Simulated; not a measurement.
# SiRu (Pm-3m): convergence with k mesh

Aim: find how far k mesh must go before the results for SiRu settle, at PBE. This setting moves, with any that are tied to it; all else stays.

Everything below comes from runs of the program. Logs are shortened: lines on timing, memory, paths and dates and some standing lists are left out, and cuts for length are marked.

## Step 1: The structure

Symmetry: Pm-3m, No. 221, cubic system. The conventional cell has a = 2.916 Å, b = 2.916 Å, c = 2.916 Å, α = 90.00°, β = 90.00°, γ = 90.00°. Around Ru (site symmetry m-3m) lie 8 Si at 2.53 Å. Si (site symmetry m-3m) is surrounded by 8 Ru at 2.53 Å.

The cell comes from a database or a generator and needn't be the stable form of this composition.

## Step 2: With k mesh 2 × 2 × 2

File input.yaml:

```yaml
crystal:
  lattice:
    - [2.91612407, 0.0, 0.0]
    - [0.0, 2.91612407, 0.0]
    - [0.0, 0.0, 2.91612407]
  atoms:
    - { symbol: Ru, position: [0.0, 0.0, 0.0] }
    - { symbol: Si, position: [0.5, 0.5, 0.5] }
kpoints:
  mp_grid: { grid: [2, 2, 2] }
scf:
  occupations: { method: fermi_dirac, width: 0.05 }
hamiltonian:
  xc: pbe
  pseudopotentials: { kind: all_electron, lapw: { basis_error: 0.001 } }
output:
  forces: true
  stress: true
  eigenvalues: true
```

Potentials or basis: all-electron LAPW, scalar-relativistic.

On the command line:

```bash
dft run input.yaml --threads 1 --pin off --max-ram 3072MiB --backend cpu --events-out ev --progress --plain --runs-dir out
```

The program printed:

```text
Warning: RAYON_NUM_THREADS=1 ignored (pool sized by the plan → 1); use --threads N
LAPW: plane waves up to 8.098 Å⁻¹, error target 1.0e-3 eV per atom; small_component_spin mean_spin; Si in spheres of 1.127 Å, 12 of its electrons in bands, Dirac shells []; Ru in spheres of 1.399 Å, 26 of its electrons in bands, Dirac shells [] (how accurate: hamiltonian.pseudopotentials.lapw.basis_error, Limitations)
Engine: dft, aarch64-unknown-linux-gnu
Pseudopotentials: kind: all_electron
Pseudopotential: Ru, LAPW, valence charge 26, lapw/all_electron/scalar/gaussian/Ru, Koelling and Harmon's equation, gaussian nucleus
Pseudopotential: Si, LAPW, valence charge 12, lapw/all_electron/scalar/gaussian/Si, Koelling and Harmon's equation, gaussian nucleus
Functional definition: PBE
  parameter kappa = 0.804
  parameter beta = 0.06672455060314922
  exchange = pbe_x(kappa = kappa, mu = beta*pi^2/3)
  correlation = pbe_c(beta = beta)
Crystal: 2 atoms, lattice volume = 24.798 Å³
Basis set: ecut = 249.8278317092808 eV, 251 PW (Γ), exchange–correlation at level 2
Bands: 23, of which v1, the nominal top of the filled ones, is band 19 counted from 1 (18 counted from 0)
Symmetry: 48 space group operations
Space group: Pm-3m (ITA 221), of the structure as read, at distance tolerance 2.9e-5 Å
k-points: 4 of 8
Non-local potential: Ru, projectors of the file, none
Non-local potential: Si, projectors of the file, none
Initial density: superposition of atomic densities (chi_scale 0.1, normalization cell, long waves kept (reshape's long-wave potential 0.00 eV rms))
Initial wavefunctions: plane waves of lowest kinetic energy (no species holds an atomic orbital)
Functional: x = pbe(κ = 0.804, μ = 0.2195149727645171), c = pbe(β = 0.06672455060314922)
iter 1 solved again at ethr=3.07e-4 eV; its pass at ethr=1.00e-1 eV (dr2=1.17e-1 eV) is discarded
SCF iter   1: F=—  HF=-131188.305375 eV  |F-HF|=—  |Δ(HF+E_count)|=         —  Δρ=2.60e-2  dr2=1.18e-1  ethr=3.07e-4  ⟨swp⟩=3.0  Hψ=635  notcnv=0
preconditioner: auto → none  [metal: Δε(μ)=0.123 eV  Ē_g=9.151 eV  σ=0.050 eV  W_gap=0.48  n_scr=6 (ndim 8)  ℏωp=25.8 eV  f_vac=0.000  D(μ)=4.63/eV (n_scr^D=80)  sad-step TF]
SCF iter   2: F=—  HF=-131188.066196 eV  |F-HF|=—  |Δ(HF+E_count)|=   2.39e-1  Δρ=1.28e-2  dr2=2.62e-2  ethr=3.07e-4  ⟨swp⟩=2.8  Hψ=284  notcnv=0
SCF iter   3: F=—  HF=-131188.032800 eV  |F-HF|=—  |Δ(HF+E_count)|=   3.34e-2  Δρ=7.10e-3  dr2=5.62e-3  ethr=6.88e-5  ⟨swp⟩=2.5  Hψ=280  notcnv=0
iter 4 solved again at ethr=4.96e-7 eV; its pass at ethr=1.48e-5 eV (dr2=1.88e-4 eV) is discarded
SCF iter   4: F=—  HF=-131188.028772 eV  |F-HF|=—  |Δ(HF+E_count)|=         —  Δρ=1.33e-3  dr2=1.89e-4  ethr=4.96e-7  ⟨swp⟩=2.0  Hψ=452  notcnv=0
the basis was enlarged: its passes take 971.3 KiB over the memory plan, 1 of 1 planned eigensolver slots
SCF iter   5: F=—  HF=-131188.028690 eV  |F-HF|=—  |Δ(HF+E_count)|=   8.19e-5  Δρ=1.60e-4  dr2=2.75e-6  ethr=4.96e-7  ⟨swp⟩=2.0  Hψ=262  notcnv=0
SCF iter   6: F=—  HF=-131188.028689 eV  |F-HF|=—  |Δ(HF+E_count)|=   9.87e-7  Δρ=1.54e-5  dr2=3.82e-8  ethr=7.25e-9  ⟨swp⟩=2.2  Hψ=263  notcnv=0
SCF iter   7: F=-131188.028689 eV  HF=-131188.028689 eV  |F-HF|=2.04e-10  |Δ(HF+E_count)|=   2.39e-9  Δρ=1.49e-6  dr2=2.50e-10  ethr=1.01e-10  ⟨swp⟩=2.5  Hψ=271  notcnv=0
SCF 1 converged in 7 iterations: F = -131188.028689 eV  dr2 = 2.50e-10
SCF converged after 7 iterations
Free energy (F): -131188.028689 eV
Harris-Foulkes:  -131188.028689 eV  (|F-HF|=2.04e-10)
Internal energy: -131187.993487 eV  (E = F + TS)
E sigma→0 (E₀):  -131188.011088 eV
Entropy (-TS):   -0.035203 eV (-17.601 meV/atom)
Fermi energy:    22.892018 eV
--- Per-component energies (eV) ---
  E_band       = -3123.765033
  E_kinetic    = 136136.576596
  E_xc         = -4214.939904
  E_electrostatic = -263109.630179  (all electrons and nuclei)
  E_smearing   = -0.035203  (= −TS)
  E_closure    = 0.000000  (closes the sum)
  E_atoms      = -131172.800773  (free atoms, spherical and without spin; not in F)
  Σ components = -131188.028689   (vs F -131188.028689, Δ=0.00e0)
  Basis errors (estimates in eV, not in F): energy 2.7e-4 per atom: plane waves 2.3e-4 (1.2e-4 summed), levels above the bands 9.2e-50, relativity 3.7e-8, radial functions 4.5e-5, core shells 2.8e-7; eigenvalues (radial functions only) 1.9e-6; not estimated: angular momenta, meshes, grids; target (lapw.basis_error) 1.0e-3; muffin-tin radii Si 1.127 Å, Ru 1.399 Å
--- Forces (eV/Å), atoms counted from 1 ---
  atom   1  Ru    -0.00000000     0.00000000    -0.00000000
  atom   2  Si     0.00000000    -0.00000000     0.00000000
  max |Σ_I F_I| component: 3.68e-30 eV/Å
--- Stress (GPa, compression-positive) ---
       23.994679      -0.000000       0.000000
       -0.000000      23.994679       0.000000
        0.000000       0.000000      23.994679
  P = ⅓ Tr σ = 23.9947 GPa (239.947 kbar)
--- Band table (eV) ---
  k-point 0: bands = ["-247.0428", "-247.0428", "-246.9863", "-246.9863", "-246.9863", "-112.7786", "-68.8227", "-68.8227", "-68.8227", "-50.5160", "-20.5027", "-20.5027", "-20.5027", "8.6766", "16.8814", "16.8814", "21.2861", "21.2861", "21.2861", "24.5463", "24.5463", "24.5463", "31.3633"]
  k-point 1: bands = ["-247.0428", "-247.0428", "-246.9863", "-246.9863", "-246.9863", "-112.7785", "-68.8245", "-68.8226", "-68.8226", "-50.4926", "-20.7947", "-20.4766", "-20.4766", "12.4476", "13.5797", "17.9079", "18.7490", "18.7490", "21.6378", "23.3394", "27.2532", "30.9266", "30.9266"]
  k-point 2: bands = ["-247.0428", "-247.0428", "-246.9863", "-246.9863", "-246.9863", "-112.7784", "-68.8243", "-68.8243", "-68.8224", "-50.4701", "-20.7539", "-20.7539", "-20.4508", "12.4588", "17.4658", "17.6238", "17.6238", "19.6403", "19.6403", "22.8759", "25.4572", "26.5225", "27.8708"]
  k-point 3: bands = ["-247.0428", "-247.0428", "-246.9863", "-246.9863", "-246.9863", "-112.7782", "-68.8242", "-68.8242", "-68.8242", "-50.4479", "-20.7187", "-20.7187", "-20.7187", "14.8578", "14.8578", "14.8578", "18.6980", "22.9872", "22.9872", "24.7029", "24.7029", "24.7029", "28.5760"]
```

Wall time 1.5 s (1 thread of Arm Neoverse V2, shared host); peak memory 0.22 GiB.

Results:

```
Free energy            : -131188.0287 eV
Pressure               : 24.0 GPa
Band gap on the k mesh : none (metal or under the smearing width)
```

## Step 3: With k mesh 3 × 3 × 3

Edit input.yaml of step 2 so:

```diff
@@ -9,3 +9,3 @@
 kpoints:
-  mp_grid: { grid: [2, 2, 2] }
+  mp_grid: { grid: [3, 3, 3] }
 scf:
```

Potentials or basis: all-electron LAPW, scalar-relativistic.

On the command line:

```bash
dft run input.yaml --threads 1 --pin off --max-ram 3072MiB --backend cpu --events-out ev --progress --plain --runs-dir out
```

Wall time 1.4 s (1 thread of Arm Neoverse V2, shared host); peak memory 0.22 GiB.

What came out:

```yaml
Free_energy: -131188.5734 eV
Pressure: 4.2 GPa
Band_gap_on_the_k_mesh: 1.14 eV, indirect (least direct gap 1.28 eV)
```

## Step 4: With k mesh 4 × 4 × 4

Edit input.yaml of step 3 so:

```diff
@@ -9,3 +9,3 @@
 kpoints:
-  mp_grid: { grid: [3, 3, 3] }
+  mp_grid: { grid: [4, 4, 4] }
 scf:
```

On the command line:

```bash
dft run input.yaml --threads 1 --pin off --max-ram 3072MiB --backend cpu --events-out ev --progress --plain --runs-dir out
```

Run time: 2.4 s. Hardware: 1 thread of Arm Neoverse V2, shared host; peak memory 0.24 GiB.

What came out:

```
Free energy            : -131188.5151 eV
Pressure               : 8.4 GPa
Band gap on the k mesh : none (metal or under the smearing width)
```

## Step 5: With k mesh 6 × 6 × 6

Edit input.yaml of step 4 so:

```diff
@@ -9,3 +9,3 @@
 kpoints:
-  mp_grid: { grid: [4, 4, 4] }
+  mp_grid: { grid: [6, 6, 6] }
 scf:
```

On the command line:

```bash
dft run input.yaml --threads 1 --pin off --max-ram 3072MiB --backend cpu --events-out ev --progress --plain --runs-dir out
```

It took 3.3 s on 1 thread of Arm Neoverse V2, shared host; peak memory 0.25 GiB.

What came out:

```yaml
Free_energy: -131188.7100 eV
Pressure: 6.0 GPa
Band_gap_on_the_k_mesh: none (metal or under the smearing width)
```

## Step 6: With k mesh 7 × 7 × 7

Edit input.yaml of step 5 so:

```diff
@@ -9,3 +9,3 @@
 kpoints:
-  mp_grid: { grid: [6, 6, 6] }
+  mp_grid: { grid: [7, 7, 7] }
 scf:
```

Potentials or basis: all-electron LAPW, scalar-relativistic.

On the command line:

```bash
dft run input.yaml --threads 1 --pin off --max-ram 3072MiB --backend cpu --events-out ev --progress --plain --runs-dir out
```

Run time: 3.2 s. Hardware: 1 thread of Arm Neoverse V2, shared host; peak memory 0.25 GiB.

Results:

```yaml
Free_energy: -131188.6581 eV
Pressure: 6.7 GPa
Band_gap_on_the_k_mesh: none (metal or under the smearing width)
```

## Step 7: With k mesh 9 × 9 × 9

Edit input.yaml of step 6 so:

```diff
@@ -9,3 +9,3 @@
 kpoints:
-  mp_grid: { grid: [7, 7, 7] }
+  mp_grid: { grid: [9, 9, 9] }
 scf:
```

On the command line:

```bash
dft run input.yaml --threads 1 --pin off --max-ram 3072MiB --backend cpu --events-out ev --progress --plain --runs-dir out
```

Run time: 5 s. Hardware: 1 thread of Arm Neoverse V2, shared host; peak memory 0.28 GiB.

What came out:

| Item | Value |
| --- | --- |
| Free energy | -131188.6902 eV |
| Pressure | 5.7 GPa |
| Band gap on the k mesh | none (metal or under the smearing width) |

## Step 8: With k mesh 11 × 11 × 11

Edit input.yaml of step 7 so:

```diff
@@ -9,3 +9,3 @@
 kpoints:
-  mp_grid: { grid: [9, 9, 9] }
+  mp_grid: { grid: [11, 11, 11] }
 scf:
```

On the command line:

```bash
dft run input.yaml --threads 1 --pin off --max-ram 3072MiB --backend cpu --events-out ev --progress --plain --runs-dir out
```

Run time: 7.4 s. Hardware: 1 thread of Arm Neoverse V2, shared host; peak memory 0.31 GiB.

The run converged. Its results:

- Free energy: -131188.6922 eV
- Pressure: 5.5 GPa
- Band gap on the k mesh: none (metal or under the smearing width)

## Step 9: With k mesh 13 × 13 × 13

Edit input.yaml of step 8 so:

```diff
@@ -9,3 +9,3 @@
 kpoints:
-  mp_grid: { grid: [11, 11, 11] }
+  mp_grid: { grid: [13, 13, 13] }
 scf:
```

Potentials or basis: all-electron LAPW, scalar-relativistic.

On the command line:

```bash
dft run input.yaml --threads 1 --pin off --max-ram 3072MiB --backend cpu --events-out ev --progress --plain --runs-dir out
```

Run time: 11 s. Hardware: 1 thread of Arm Neoverse V2, shared host; peak memory 0.36 GiB.

It converged, with:

```
Free energy            : -131188.6998 eV
Pressure               : 5.5 GPa
Band gap on the k mesh : none (metal or under the smearing width)
```

## Step 10: Result

```csv
k mesh,"energy less the tightest run, at zero smearing (meV/atom)",pressure (GPa),gap on the mesh (eV),SCF cycles,CPU time (s),peak memory (GiB)
2 × 2 × 2,343.66,23.99,0.000,7,1.5,0.22
3 × 3 × 3,62.51,4.21,1.143,7,1.4,0.22
4 × 4 × 4,94.70,8.43,0.000,9,2.4,0.24
6 × 6 × 6,-4.50,6.02,0.000,7,3.3,0.25
7 × 7 × 7,22.07,6.72,0.000,7,3.2,0.25
9 × 9 × 9,4.89,5.73,0.000,7,5,0.28
11 × 11 × 11,4.09,5.48,0.000,7,7.4,0.31
13 × 13 × 13,0.00,5.51,0.000,7,11,0.36
```

Against the tightest run, the pressure stays within 0.1 GPa from 11 × 11 × 11 on; the gap on the mesh stays within 0.01 eV from 4 × 4 × 4 on. Not settled before the last step: the energy (to 1 meV/atom). Meshes of other sizes hit other points, so gaps and Fermi surfaces needn't settle smoothly. The tightest run that finished is the yardstick and may itself not be fully converged.
